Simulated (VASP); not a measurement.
DyBi under changes of volume

One of the cells (32.024 Å³/atom); the others are scaled copies at fixed shape and fractional positions:

```
Bi Dy
1.0
     0.00000    3.17560    3.17560
     3.17560    0.00000    3.17560
     3.17560    3.17560    0.00000
Bi Dy
1 1
Direct
  0.00000 0.00000 0.00000
  0.50000 0.50000 0.50000
```

The cell is a database's computed one.

- Program: VASP 6.6.1
- Functional: PBE
- Potentials or basis: VASP PAW PBE potentials, release 64 (Bi_d, Dy)
- Cutoff: 520 eV
- k mesh: 7 × 7 × 7
- Occupations: fermi-dirac, width 0.05 eV
- Spin: collinear spin, ferromagnetic start
- Starting moments: [0.0, 5.0] μB

```tsv
volume (Å³/atom)	energy over the lowest point (meV/atom)	pressure (GPa)	moment (μB per cell)
29.512	60.53	6.1	4.74
30.140	39.22	4.7	4.74
30.768	22.99	3.5	4.74
32.024	3.93	1.3	4.73
32.652	?	?	?
33.280	0.00	-0.4	4.72
```

Question: What does the run at 32.652 Å³/atom give?

Answer: Energy over the lowest point 0.26 meV/atom; pressure 0.4 GPa; moment 4.73 μB per cell.

Worked out: A Birch-Murnaghan fit of order 3 (a polynomial in V^(-2/3)) to the other rows has its minimum at 33.01 Å³/atom with B0 = V·E''(V) = 43 GPa and B' = 4.2. It gives 0.25 meV/atom at 32.652 Å³/atom, against the run's 0.26, and -dE/dV = 0.5 GPa, against 0.4. A straight line through the other rows of the moment, of slope -0.00563 μB per Å³/atom, gives 4.73 μB, against the run's 4.73.

Energies are extrapolated to zero smearing.

Caveats: the magnetic or orbital state may not be the lowest; without U or exact exchange the f levels are misplaced, which can close gaps and shift moments and volumes.

Time and hardware: 6 timed runs behind this (PBE equation of state; inputs of 2 atoms) took 2.2 to 3.3 min of wall time each (median 3.1 min), on one MPI rank of Intel Xeon Platinum 8488C (Sapphire Rapids). Launch command: `mpirun -np 1 vasp_std > vasp.out`. The hosts were shared with other jobs, which can slow a run.
